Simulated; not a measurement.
# LaTe (Fm-3m): a series of runs

Aim: see how the results for LaTe move with the level of theory and the settings. Levels: PBE, RPBE. Tasks: single point.

Everything below comes from runs of the program. Logs are shortened: lines on timing, memory, paths and dates and some standing lists are left out, and cuts for length are marked.

**1. Starting point**

The structure is cubic, space group Fm-3m (No. 225). The conventional cell has a = 6.436 Å, b = 6.436 Å, c = 6.436 Å, α = 90.00°, β = 90.00°, γ = 90.00°. Around La (site symmetry m-3m) lie 6 Te at 3.22 Å. Te (site symmetry m-3m) is surrounded by 6 La at 3.22 Å.

**2. Single point, PBE**

The input, input.yaml:

```yaml
crystal:
  lattice:
    - [0.0, 3.218, 3.218]
    - [3.218, 0.0, 3.218]
    - [3.218, 3.218, 0.0]
  atoms:
    - { symbol: La, position: [0.0, 0.0, 0.0] }
    - { symbol: Te, position: [0.5, 0.5, 0.5] }
hamiltonian:
  xc: pbe
  pseudopotentials: { kind: paw }
kpoints:
  mp_grid: { grid: [7, 7, 7] }
scf:
  occupations: { method: gaussian, width: 0.03 }
output:
  forces: true
  stress: true
  eigenvalues: true
```

Potentials or basis: built-in PAW.

Started as:

```sh
$ dft run input.yaml --threads 2 --pin off --max-ram 5632MiB --backend cpu --events-out ev --progress --plain --runs-dir out
```

Output:

```text
Warning: RAYON_NUM_THREADS=2 ignored (pool sized by the plan → 2); use --threads N
Engine: dft, aarch64-unknown-linux-gnu
Pseudopotentials: kind: paw
Pseudopotential: La, paw, valence charge 11, recommended cutoff 420 eV (normal), La.paw
Pseudopotential: Te, paw, valence charge 16, recommended cutoff 420 eV (normal), Te.paw
Functional definition: PBE
  parameter kappa = 0.804
  parameter beta = 0.06672455060314922
  exchange = pbe_x(kappa = kappa, mu = beta*pi^2/3)
  correlation = pbe_c(beta = beta)
Crystal: 2 atoms, lattice volume = 66.648 Å³
Basis set: ecut = 420 eV, 1291 PW (Γ), exchange–correlation on 64×64×64 points (8 copies of the dense FFT grid, shifted against one another)
Bands: 18, of which v1, the nominal top of the filled ones, is band 14 counted from 1 (13 counted from 0)
Symmetry: 48 space group operations
Space group: Fm-3m (ITA 225), of the structure as read, at distance tolerance 4.1e-5 Å
k-points: 20 of 343
Non-local potential: La, projectors of the file, l = 0: 3, l = 1: 2, l = 2: 2, l = 3: 3
Non-local potential: Te, projectors of the file, l = 0: 2, l = 1: 2, l = 2: 2, l = 3: 2
PAW form: soft (Blöchl's): semilocal exchange-correlation on the pseudo side does not see the compensation charge
PAW one-centre angular grid: La, 590 points (default); XC on 64 Gauss nodes
PAW one-centre angular grid: Te, 590 points (default); XC on 64 Gauss nodes
Initial density: superposition of atomic densities (neutral atoms: chi_scale 0, normalization atom), corrected by the library's trained network
Initial wavefunctions: pseudopotential atomic-orbital guess
Functional: x = pbe(κ = 0.804, μ = 0.2195149727645171), c = pbe(β = 0.06672455060314922)
SCF iter   1: F=—  HF=-13233.220686 eV  |F-HF|=—  |Δ(HF+E_count)|=         —  Δρ=1.93e-3  dr2=2.55e-3  ethr=1.77e-3  ⟨swp⟩=6.0  Hψ=1705  notcnv=0
preconditioner: auto → none  [insulator: Δε(μ)=0.072 eV  Ē_g=11.092 eV  σ=0.030 eV  W_gap=0.60  n_scr=14 (ndim 8)  ℏωp=17.6 eV  f_vac=0.000  D(μ)=3.00/eV (n_scr^D=26)  ε∞_Penn≈3.5]
SCF iter   2: F=—  HF=-13233.218958 eV  |F-HF|=—  |Δ(HF+E_count)|=   1.73e-3  Δρ=5.74e-4  dr2=3.24e-4  ethr=9.45e-6  ⟨swp⟩=2.5  Hψ=895  notcnv=0  defer=6
SCF iter   3: F=—  HF=-13233.218950 eV  |F-HF|=—  |Δ(HF+E_count)|=   8.60e-6  Δρ=3.17e-4  dr2=5.84e-5  ethr=1.20e-6  ⟨swp⟩=2.5  Hψ=659  notcnv=0  defer=6
SCF iter   4: F=—  HF=-13233.218956 eV  |F-HF|=—  |Δ(HF+E_count)|=   6.11e-6  Δρ=1.35e-4  dr2=6.18e-6  ethr=2.16e-7  ⟨swp⟩=2.5  Hψ=504  notcnv=0  defer=6
SCF iter   5: F=—  HF=-13233.218965 eV  |F-HF|=—  |Δ(HF+E_count)|=   8.84e-6  Δρ=2.78e-5  dr2=2.97e-7  ethr=2.29e-8  ⟨swp⟩=2.7  Hψ=581  notcnv=0  defer=6
SCF iter   6: F=-13233.218965 eV  HF=-13233.218965 eV  |F-HF|=9.34e-9  |Δ(HF+E_count)|=   3.42e-7  Δρ=3.67e-6  dr2=5.25e-9  ethr=3.70e-10  ⟨swp⟩=7.5  Hψ=1782  notcnv=0
SCF 1 converged in 6 iterations: F = -13233.218965 eV  dr2 = 5.25e-9
SCF converged after 6 iterations
Free energy (F): -13233.218965 eV
Harris-Foulkes:  -13233.218965 eV  (|F-HF|=9.34e-9)
Internal energy: -13233.217575 eV  (E = F + TS)
E sigma→0 (E₀):  -13233.218270 eV
Entropy (-TS):   -0.001390 eV (-0.695 meV/atom)
Fermi energy:    11.641397 eV
--- Per-component energies (eV) ---
  E_band       = -279.030655
  E_kinetic    = 373.317810
  E_local      = -1631.448745  (includes V_loc(G=0)·N_el)
  E_nonlocal   = -212.865693
  E_hartree    = 945.199064
  E_xc         = -264.125677
  E_vxc        = -252.514090  (∫ρ·V_xc dr)
  E_paw        = -10080.554205  (= ΣΔE_a)
  E_vpaw       = -445.919837  (= ΣTr[D̂ρ^β])
  E_aug_tail   = -0.000190  (compensation charges beyond the density's cutoff)
  E_ewald      = -2362.739939
  E_smearing   = -0.001390  (= −TS)
  E_closure    = -0.000000  (closes the sum)
  Σ components = -13233.218965   (vs F -13233.218965, Δ=0.00e0)
--- Forces (eV/Å), atoms counted from 1 ---
  atom   1  La    -0.00000000     0.00000000     0.00000000
  atom   2  Te     0.00000000     0.00000000     0.00000000
  max |Σ_I F_I| component: 3.16e-29 eV/Å
--- Stress (GPa, compression-positive) ---
        1.384478      -0.000000      -0.000000
        0.000000       1.384478       0.000000
        0.000000      -0.000000       1.384478
  P = ⅓ Tr σ = 1.3845 GPa (13.845 kbar)
--- Band table (eV; the first three rows and the last of 20) ---
  k-point 0: bands = ["-25.8941", "-25.8941", "-25.8713", "-25.8713", "-25.8713", "-21.8999", "-5.5648", "-5.5648", "-5.5648", "-0.7810", "9.2286", "9.2286", "9.2286", "11.5453", "11.5453", "11.5453", "12.1998", "12.1998"]
  k-point 1: bands = ["-25.8942", "-25.8942", "-25.8712", "-25.8712", "-25.8712", "-21.8957", "-5.6651", "-5.5669", "-5.5669", "-0.5795", "8.4266", "8.7787", "8.7787", "11.5800", "11.7836", "11.7836", "12.5800", "12.5800"]
  k-point 2: bands = ["-25.8943", "-25.8943", "-25.8711", "-25.8709", "-25.8709", "-21.8861", "-5.8710", "-5.5716", "-5.5716", "-0.1220", "7.1965", "8.0992", "8.0992", "11.7892", "12.3052", "12.3052", "12.8257", "12.8257"]
  k-point 19: bands = ["-25.8963", "-25.8941", "-25.8710", "-25.8708", "-25.8703", "-21.8671", "-5.8087", "-5.7794", "-5.6704", "-0.1212", "7.4212", "7.9861", "8.0578", "11.7262", "12.2962", "12.7746", "12.8035", "12.8563"]
```

Run time: 0.93 s. Hardware: 2 threads of Arm Neoverse V1, shared host; peak memory 0.34 GiB.

What came out:

- Free energy: -13233.2190 eV
- Pressure: 1.4 GPa
- Band gap on the k mesh: none (metal or under the smearing width)

Levels at points of the mesh, in eV from the Fermi level:
| k point | band 10 | band 11 | band 12 | band 13 | band 14 | band 15 | band 16 | band 17 | band 18 |
| --- | --- | --- | --- | --- | --- | --- | --- | --- | --- |
| (0.00, 0.00, 0.00) | -12.42 | -2.41 | -2.41 | -2.41 | -0.10 | -0.10 | -0.10 | 0.56 | 0.56 |

**3. Single point, RPBE**

input.yaml, as its differences from that of step 2:

```diff
@@ -9,3 +9,3 @@
 hamiltonian:
-  xc: pbe
+  xc: rpbe
   pseudopotentials: { kind: paw }
@@ -14,3 +14,3 @@
 scf:
-  occupations: { method: gaussian, width: 0.03 }
+  occupations: { method: gaussian, width: 0.02 }
 output:
```

Potentials or basis: built-in PAW.

Started as:

```sh
$ dft run input.yaml --threads 2 --pin off --max-ram 5632MiB --backend cpu --events-out ev --progress --plain --runs-dir out
```

Run time: 1.1 s. Hardware: 2 threads of Arm Neoverse V1, shared host; peak memory 0.34 GiB.

Results (log left out):

```yaml
Free_energy: -13251.6909 eV
Pressure: 2.9 GPa
Band_gap_on_the_k_mesh: none (metal or under the smearing width)
```

Levels at points of the mesh, in eV from the Fermi level:
| k point | band 11 | band 12 | band 13 | band 14 | band 15 | band 16 | band 17 | band 18 |
| --- | --- | --- | --- | --- | --- | --- | --- | --- |
| (0.00, 0.00, 0.00) | -2.45 | -2.45 | -2.45 | -0.09 | -0.09 | -0.09 | 0.54 | 0.54 |

Caveat: the PAW data sets come from PBE, with cores solved anew for the run's functional, which leaves a small shift of forces and pressure.

**4. Single point, RPBE**

input.yaml, as its differences from that of step 3:

```diff
@@ -14,3 +14,3 @@
 scf:
-  occupations: { method: gaussian, width: 0.02 }
+  occupations: { method: gaussian, width: 0.1 }
 output:
@@ -19 +19,5 @@
   eigenvalues: true
+  write_density: true
+  write_potential: true
+  elf: true
+  volumetric_format: npy
```

Started as:

```sh
$ dft run input.yaml --threads 2 --pin off --max-ram 5632MiB --backend cpu --events-out ev --progress --plain --runs-dir out
```

Wall time 1.4 s (2 threads of Arm Neoverse V1, shared host); peak memory 0.35 GiB.

It converged, with:

```
Free energy            : -13251.6959 eV
Pressure               : 2.9 GPa
Band gap on the k mesh : none (metal or under the smearing width)
```

Levels at points of the mesh, in eV from the Fermi level:
| k point | band 12 | band 13 | band 14 | band 15 | band 16 | band 17 |
| --- | --- | --- | --- | --- | --- | --- |
| (0.00, 0.00, 0.00) | -2.42 | -2.42 | -0.07 | -0.07 | -0.07 | 0.56 |

Caveat: the PAW data sets come from PBE, with cores solved anew for the run's functional, which leaves a small shift of forces and pressure.

**5. Single point, PBE**

The input, input.yaml:

```yaml
crystal:
  lattice:
    - [0.0, 3.218, 3.218]
    - [3.218, 0.0, 3.218]
    - [3.218, 3.218, 0.0]
  atoms:
    - { symbol: La, position: [0.0, 0.0, 0.0] }
    - { symbol: Te, position: [0.5, 0.5, 0.5] }
hamiltonian:
  xc: pbe
  pseudopotentials: { kind: paw }
kpoints:
  mp_grid: { grid: [7, 7, 7] }
scf:
  occupations: { method: gaussian, width: 0.05 }
output:
  forces: true
  stress: true
  eigenvalues: true
```

Potentials or basis: built-in PAW.

Started as:

```sh
$ dft run input.yaml --threads 2 --pin off --max-ram 5632MiB --backend cpu --events-out ev --progress --plain --runs-dir out
```

Output:

```text
Warning: RAYON_NUM_THREADS=2 ignored (pool sized by the plan → 2); use --threads N
[... 9 set-up lines as earlier in the session ...]
Crystal: 2 atoms, lattice volume = 66.648 Å³
Basis set: ecut = 420 eV, 1291 PW (Γ), exchange–correlation on 64×64×64 points (8 copies of the dense FFT grid, shifted against one another)
Bands: 18, of which v1, the nominal top of the filled ones, is band 14 counted from 1 (13 counted from 0)
[... 2 set-up lines as earlier in the session ...]
k-points: 20 of 343
[... 8 set-up lines as earlier in the session ...]
SCF iter   1: F=—  HF=-13233.221661 eV  |F-HF|=—  |Δ(HF+E_count)|=         —  Δρ=1.91e-3  dr2=2.47e-3  ethr=1.77e-3  ⟨swp⟩=5.9  Hψ=1676  notcnv=0
preconditioner: auto → none  [insulator: Δε(μ)=0.072 eV  Ē_g=11.092 eV  σ=0.050 eV  W_gap=0.58  n_scr=14 (ndim 8)  ℏωp=17.6 eV  f_vac=0.000  D(μ)=2.13/eV (n_scr^D=14)  ε∞_Penn≈3.5]
SCF iter   2: F=—  HF=-13233.219963 eV  |F-HF|=—  |Δ(HF+E_count)|=   1.70e-3  Δρ=5.70e-4  dr2=3.18e-4  ethr=9.16e-6  ⟨swp⟩=2.0  Hψ=876  notcnv=0  defer=4
SCF iter   3: F=—  HF=-13233.219956 eV  |F-HF|=—  |Δ(HF+E_count)|=   7.35e-6  Δρ=3.15e-4  dr2=5.73e-5  ethr=1.18e-6  ⟨swp⟩=2.5  Hψ=629  notcnv=0  defer=4
SCF iter   4: F=—  HF=-13233.219962 eV  |F-HF|=—  |Δ(HF+E_count)|=   6.40e-6  Δρ=1.35e-4  dr2=6.28e-6  ethr=2.12e-7  ⟨swp⟩=2.4  Hψ=502  notcnv=0  defer=4
SCF iter   5: F=—  HF=-13233.219971 eV  |F-HF|=—  |Δ(HF+E_count)|=   8.79e-6  Δρ=2.90e-5  dr2=3.28e-7  ethr=2.33e-8  ⟨swp⟩=2.8  Hψ=595  notcnv=0  defer=4
SCF iter   6: F=-13233.219971 eV  HF=-13233.219971 eV  |F-HF|=1.05e-8  |Δ(HF+E_count)|=   3.81e-7  Δρ=3.63e-6  dr2=5.24e-9  ethr=3.70e-10  ⟨swp⟩=7.2  Hψ=1787  notcnv=0
SCF 1 converged in 6 iterations: F = -13233.219971 eV  dr2 = 5.24e-9
SCF converged after 6 iterations
Free energy (F): -13233.219971 eV
Harris-Foulkes:  -13233.219971 eV  (|F-HF|=1.05e-8)
Internal energy: -13233.217215 eV  (E = F + TS)
E sigma→0 (E₀):  -13233.218593 eV
Entropy (-TS):   -0.002757 eV (-1.378 meV/atom)
Fermi energy:    11.635797 eV
--- Per-component energies (eV) ---
  E_band       = -279.015612
  E_kinetic    = 373.316489
  E_local      = -1631.469026  (includes V_loc(G=0)·N_el)
  E_nonlocal   = -212.853419
  E_hartree    = 945.214379
  E_xc         = -264.123274
  E_vxc        = -252.511178  (∫ρ·V_xc dr)
  E_paw        = -10080.562234  (= ΣΔE_a)
  E_vpaw       = -445.928825  (= ΣTr[D̂ρ^β])
  E_aug_tail   = -0.000190  (compensation charges beyond the density's cutoff)
  E_ewald      = -2362.739939
  E_smearing   = -0.002757  (= −TS)
  E_closure    = 0.000000  (closes the sum)
  Σ components = -13233.219971   (vs F -13233.219971, Δ=0.00e0)
--- Forces (eV/Å), atoms counted from 1 ---
  atom   1  La    -0.00000000     0.00000000     0.00000000
  atom   2  Te     0.00000000    -0.00000000     0.00000000
  max |Σ_I F_I| component: 2.60e-29 eV/Å
--- Stress (GPa, compression-positive) ---
        1.387876       0.000000       0.000000
        0.000000       1.387876       0.000000
        0.000000       0.000000       1.387876
  P = ⅓ Tr σ = 1.3879 GPa (13.879 kbar)
--- Band table (eV; the first three rows and the last of 20) ---
  k-point 0: bands = ["-25.8934", "-25.8934", "-25.8706", "-25.8706", "-25.8706", "-21.8990", "-5.5642", "-5.5642", "-5.5642", "-0.7806", "9.2289", "9.2289", "9.2289", "11.5454", "11.5454", "11.5454", "12.2000", "12.2000"]
  k-point 1: bands = ["-25.8935", "-25.8935", "-25.8705", "-25.8705", "-25.8705", "-21.8948", "-5.6645", "-5.5663", "-5.5663", "-0.5791", "8.4268", "8.7790", "8.7790", "11.5803", "11.7838", "11.7838", "12.5808", "12.5808"]
  k-point 2: bands = ["-25.8936", "-25.8936", "-25.8704", "-25.8703", "-25.8703", "-21.8853", "-5.8704", "-5.5710", "-5.5710", "-0.1216", "7.1967", "8.0994", "8.0994", "11.7896", "12.3058", "12.3058", "12.8272", "12.8272"]
  k-point 19: bands = ["-25.8956", "-25.8934", "-25.8703", "-25.8701", "-25.8696", "-21.8663", "-5.8081", "-5.7788", "-5.6698", "-0.1208", "7.4214", "7.9864", "8.0581", "11.7267", "12.2971", "12.7761", "12.8050", "12.8578"]
```

Run time: 0.98 s. Hardware: 2 threads of Arm Neoverse V1, shared host; peak memory 0.34 GiB.

Results:

| Property | Result |
| --- | --- |
| Free energy | -13233.2200 eV |
| Pressure | 1.4 GPa |
| Band gap on the k mesh | none (metal or under the smearing width) |

The run has no spin-orbit coupling, so splittings on La, Te are missing.

**6. The runs side by side**

```csv
level,smearing,gap on the mesh (eV),pressure (GPa)
PBE,gaussian 0.03 eV,none,1.4
RPBE,gaussian 0.02 eV,none,2.9
RPBE,gaussian 0.1 eV,none,2.9
PBE,gaussian 0.05 eV,none,1.4
```

Alike in all rows: task single point; potentials or basis built-in PAW; no spin polarisation; cell as given; k mesh 7 × 7 × 7; cutoff (eV) 420.

Every run on the cell as given and a fine mesh finds a metal. The pressure there spans 1.4 GPa (PBE) to 2.9 GPa (RPBE); a positive pressure means that this level wants a larger cell, a negative one a smaller.

Caveats: the PAW data sets come from PBE, with cores solved anew for the run's functional, which leaves a small shift of forces and pressure (some runs).

Total energies depend on the potentials used, so only differences within one code and one set of settings carry meaning.
